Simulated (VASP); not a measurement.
Runs of VASP 6.6.1 on NbRh. Symmetry: P4/mmm, No. 123, tetragonal system. Conventional cell: a = 2.842 Å, b = 2.842 Å, c = 3.809 Å, α = 90.00°, β = 90.00°, γ = 90.00°. Around Rh (site symmetry 4/mmm) lie 8 Nb at 2.77 Å and 4 Rh at 2.84 Å. Around Nb (site symmetry 4/mmm) lie 8 Rh at 2.77 Å and 4 Nb at 2.84 Å. 

```tsv
task	level	spin	cell	k mesh	cutoff (eV)	smearing	gap on the mesh (eV)	pressure (GPa)	relaxed volume (Å³/atom)
relaxation of cell and atoms	BLYP	off	relaxed	9 × 9 × 7	600	fermi-dirac 0.05 eV	none	0.0	16.57
relaxation of cell and atoms	RPBE	off	relaxed	9 × 9 × 7	600	fermi-dirac 0.05 eV	none	0.0	16.10
band structure	RPBE	off	as given	9 × 9 × 7	520	fermi-dirac 0.05 eV	-	10.8	-
relaxation of cell and atoms	revPBE	off	relaxed	9 × 9 × 7	600	fermi-dirac 0.05 eV	none	0.1	(b)
single point	PBE	off	as given	9 × 9 × 7	520	gaussian 0.011 eV	none	(a)	-
```

Alike in all rows: potentials or basis VASP PAW PBE potentials, release 64 (Rh_pv, Nb_sv).

Estimate the missing entries.

(a) 7.0; (b) 16.01.

Caveats: the PAW data sets were made with another functional, which shifts forces and pressure a little (some runs).

A k mesh can miss the band edges, and the runs leave out spin-orbit coupling on Nb, Rh.

A gap of «none» marks a metal or a gap under the smearing width.

Wall time of the runs with 2 atoms in the input: PBE single point, 17 s; RPBE band structure, 27 s; RPBE cell relaxation, 59 s; BLYP cell relaxation, 1.7 min; revPBE cell relaxation, 2.2 min. They ran on one MPI rank of Intel Xeon 6975P-C (Granite Rapids). Launch command: `mpirun -np 1 vasp_std > vasp.out`. The times give a sense of scale, and aren't a controlled comparison. The hosts were shared with other jobs.
